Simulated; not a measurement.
**BP: single point with HISS**

Crystal: BP.

```
P B
1.0
     0.02424    2.26763    2.30094
     2.32691    0.02749    2.29769
     2.29727    2.23474    0.05714
P B
1 1
Direct
  0.75000 0.75000 0.75000
  0.00000 0.00000 0.00000
```

The cell isn't the ideal one: cell strained at random at fixed volume.

```yaml
Program: an electronic-structure code
Task: single point
Functional: HISS
Potentials_or_basis: built-in PAW large core
Cutoff: 420 eV
Density_cutoff: 1680 eV
k_mesh: 6 × 6 × 6
Occupations: fermi-dirac, width 0.05 eV
Spin: no spin polarisation
```

The pressure is -3.1 GPa. The largest force is 0.274 eV/Å. The band gap on the k mesh is 2.02 eV, indirect (least direct gap 4.27 eV).

Forces on the atoms (eV/Å):
```
P    0.196  0.183 -0.056
B   -0.196 -0.183  0.056
```

Stress tensor (GPa, compression positive):
```
-7.27  0.75 -5.13
 0.75  1.06 -6.03
-5.13 -6.03 -3.06
```

Levels at points of the mesh, in eV from the valence-band top:
```
              k point  band 1  band 2  band 3  band 4  band 5  band 6  band 7  band 8
   (0.00, 0.00, 0.00)  -18.50   -0.30   -0.16    0.00    4.27    4.67    5.09    9.41
  (0.00, 0.00, -0.50)  -14.22  -10.77   -2.53   -2.19    4.67    5.78    6.23   11.74
  (0.00, -0.50, 0.00)  -14.49  -10.73   -2.38   -1.96    5.13    5.97    6.24   11.93
 (0.00, -0.50, -0.50)  -12.73  -10.50   -4.96   -4.53    2.33    3.02   14.37   14.80
  (-0.50, 0.00, 0.00)  -14.53  -10.73   -2.28   -2.02    4.92    5.86    6.65   12.01
 (-0.50, 0.00, -0.50)  -12.42  -10.22   -5.24   -4.89    2.02    2.59   14.38   14.72
 (-0.50, -0.50, 0.00)  -12.57  -10.38   -4.94   -4.85    2.32    2.68   14.19   14.83
(-0.50, -0.50, -0.50)  -14.74  -10.69   -2.19   -1.82    5.32    6.17    6.46   12.15
```

Wall time 34 s on 2 threads of Arm Neoverse V1, on a shared host, peak memory 1.1 GiB.

Caveat: the PAW data sets were made with another functional, which shifts forces and pressure a little; the thresholds are loose for stress. A k mesh can miss the band edges.
